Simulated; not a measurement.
A plane-wave DFT run (scalar-relativistic PAW potentials unless the input names others): input and command.

```yaml
crystal:
  lattice:
    - [0.0, 3.4336012295, 2.0515610543]
    - [1.2891804159, 0.0, 2.0515610543]
    - [1.2891804159, 3.4336012295, 0.0]
  atoms:
    - { symbol: B, position: [0.0001068737, 0.0001068737, 0.9998931263] }
    - { symbol: "N", position: [0.6665931163, 0.6665931163, 0.3334068837] }
basis:
  ecutwfc: 420
kpoints:
  mp_grid: { grid: [12, 12, 12] }
hamiltonian:
  xc: pbe
  dispersion: d3bj
scf:
  occupations: { method: gaussian, width: 0.05 }
  convergence: { dr2_threshold: 1.0e-14 }
  max_iter: 80
output:
  forces: true
  eigenvalues: true
  stress: true
```

```bash
dft run input.yaml --threads 1 --pin off --max-ram 2560MiB --backend cpu --events-out ev --progress --plain --runs-dir out
```

Abridged log:
```
Pseudopotentials: kind: paw
Pseudopotential: B, paw, valence charge 3, recommended cutoff 420 eV (normal)
Pseudopotential: N, paw, valence charge 5, recommended cutoff 420 eV (normal)
Functional definition: PBE
Crystal: 2 atoms, lattice volume = 18.163 Å³
Basis set: ecut = 420 eV, 349 PW (Γ), exchange–correlation on 54×36×50 points (8 copies of the dense FFT grid, shifted against one another)
Bands: 8, of which v1, the nominal top of the filled ones, is band 4 counted from 1 (3 counted from 0)
Symmetry: 4 space group operations
Space group: Fmm2 (ITA 42), of the structure as read, at distance tolerance 2.6e-5 Å
k-points: 280 of 1728 (time reversal used)
Initial density: superposition of atomic densities (neutral atoms: chi_scale 0, normalization atom), corrected by the library's trained network
Initial wavefunctions: pseudopotential atomic-orbital guess
Functional: x = pbe(κ = 0.804, μ = 0.21951497), c = pbe(β = 0.06672455)
SCF iter   1: F=—  HF=-542.501271 eV  |F-HF|=—  |Δ(HF+E_count)|=         —  Δρ=2.25e-3  dr2=3.93e-4  ethr=1.77e-3  ⟨swp⟩=4.2  Hψ=14725  notcnv=0
SCF iter   2: F=—  HF=-542.502214 eV  |F-HF|=—  |Δ(HF+E_count)|=   9.44e-4  Δρ=1.01e-3  dr2=4.70e-5  ethr=4.91e-6  ⟨swp⟩=2.0  Hψ=5604  notcnv=0
SCF iter   3: F=—  HF=-542.502424 eV  |F-HF|=—  |Δ(HF+E_count)|=   2.10e-4  Δρ=3.83e-4  dr2=1.00e-5  ethr=5.87e-7  ⟨swp⟩=2.0  Hψ=3293  notcnv=0
SCF iter   4: F=—  HF=-542.502449 eV  |F-HF|=—  |Δ(HF+E_count)|=   2.49e-5  Δρ=8.33e-5  dr2=3.12e-7  ethr=1.25e-7  ⟨swp⟩=2.2  Hψ=3215  notcnv=0
SCF iter   5: F=—  HF=-542.502452 eV  |F-HF|=—  |Δ(HF+E_count)|=   3.04e-6  Δρ=1.25e-5  dr2=9.76e-9  ethr=3.91e-9  ⟨swp⟩=2.0  Hψ=3349  notcnv=0
SCF iter   6: F=—  HF=-542.502452 eV  |F-HF|=—  |Δ(HF+E_count)|=   4.76e-8  Δρ=2.35e-6  dr2=3.65e-10  ethr=1.22e-10  ⟨swp⟩=2.1  Hψ=3284  notcnv=0
SCF iter   7: F=—  HF=-542.502452 eV  |F-HF|=—  |Δ(HF+E_count)|=   1.64e-9  Δρ=2.00e-7  dr2=3.31e-12  ethr=4.56e-12  ⟨swp⟩=2.0  Hψ=3343  notcnv=0
SCF iter   8: F=—  HF=-542.502452 eV  |F-HF|=—  |Δ(HF+E_count)|=  1.61e-11  Δρ=3.22e-8  dr2=8.34e-14  ethr=4.14e-14 (applied; sched 1.00e-12)  ⟨swp⟩=2.0  Hψ=3280  notcnv=0
SCF iter   9: F=-542.502452 eV  HF=-542.502452 eV  |F-HF|=0.00e0  |Δ(HF+E_count)|=    0.00e0  Δρ=6.76e-9  dr2=2.87e-15  ethr=1.00e-12  ⟨swp⟩=4.0  Hψ=6417  notcnv=0
SCF 1 converged in 9 iterations: F = -542.502452 eV  dr2 = 2.87e-15
SCF converged after 9 iterations
Free energy (F): -542.502452 eV
Harris-Foulkes:  -542.502452 eV  (|F-HF|=0.00e0)
Internal energy: -542.502452 eV  (E = F + TS)
E sigma→0 (E₀):  -542.502452 eV
Fermi energy:    6.857618 eV
  E_disp       = -0.278204  (pairwise vdW)
--- Forces (eV/Å), atoms counted from 1 ---
  atom   1  B      0.00000000     0.00000000     1.55727877
  atom   2  N      0.00000000     0.00000000    -1.55727877
--- Stress (GPa, compression-positive) ---
      -14.693516       0.000000       0.000000
        0.000000      -1.075501       0.000000
        0.000000       0.000000      50.718748
  P = ⅓ Tr σ = 11.6499 GPa (116.499 kbar)
```

One setting here is needlessly strict: a threshold far tighter than needed (scf.convergence.dr2_threshold: not typed → 1e-14). It leaves the result as it was and can only cost iterations: the run converged in 9 SCF iterations (reference: 6) with an energy at zero smearing within 0.01 meV/atom of the reference's, pressure 11.65 GPa, largest force 1.557 eV/Å, gap on the mesh 3.98 eV. A reference run from the same start on usual settings converged with pressure 11.65 GPa, largest force 1.557 eV/Å, gap on the mesh 3.98 eV.

The run took 7.3 s on 1 thread of Intel(R) Xeon(R) Platinum 8259CL CPU @ 2.50GHz (Skylake/Cascade Lake), with other jobs on the host, peak memory 0.36 GiB.